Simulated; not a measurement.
## GaN: Zn on a Ga site

The calculation used an electronic-structure code, DFT PBE, scalar-relativistic, plane waves, PAW. Settings: 420 eV cutoff, 3×3×3 k-mesh, Gaussian smearing of 0.01 eV, collinear spin in charge 0 alone.

Host crystal, relaxed:

```yaml
crystal:
  lattice:
    - [3.21837, 0.00000, 0.00000]
    - [-1.60919, 2.78719, 0.00000]
    - [0.00000, 0.00000, 5.24317]
  atoms:
    - { symbol: Ga, position: [0.66667, 0.33333, 0.49913] }
    - { symbol: Ga, position: [0.33333, 0.66667, 0.99913] }
    - { symbol: N, position: [0.66667, 0.33333, 0.87587] }
    - { symbol: N, position: [0.33333, 0.66667, 0.37587] }
```

Supercell of 16 atoms, rows in host cell vectors: 0 0 1; 2 2 0; -2 0 0. Atoms relax at the host's cell from a start displaced at random by 0.06 Å near the defect, so other minima may exist. The cell is small, so energies carry finite-size errors of tenths of an eV. The host's Kohn–Sham gap is 1.71 eV. Atoms are taken from and returned to the elements' standard states. Charged cells are corrected for image charges with the computed static dielectric tensor (mean 10.9) and aligned with the host's potential at far atoms (alignment terms reach 0.20 eV; the program doubts the alignment in some charges, where it is up to 0.20 eV). No band-filling term is added, and the Fermi level counts from the host's valence band top.

Starting moments were lost in some runs.

Defect: Zn on a Ga site set at (0.667, 0.333, 0.499) of the host cell. Before relaxation its nearest neighbours are 3 N at 1.97 Å, 1 N at 1.98 Å.

| charge | E_f at the valence band top (eV) | over the neutral state (eV) | moment (μB) | largest move (Å) | atoms near the site |
| --- | --- | --- | --- | --- | --- |
| 0 | 2.25 | 0.00 | 0.04 | 0.06 | 1 N at 2.00 Å, 3 N at 2.02 Å |
| -1 | 2.77 | 0.51 | 0.00 | 0.08 | 3 N at 2.02 Å, 1 N at 2.04 Å |

Among the charges computed the stable one is 0 at the valence band top, changing to -1 at 0.51 eV. In charge 0 the cell has partly filled bands: a level of the defect may be part filled, the carrier may sit in the host's bands, or levels may cross between the k points, so transitions that involve it are doubtful.

Cost: 3 runs of about 19 core-minutes in all, on AMD EPYC (Zen 3) (shared hosts).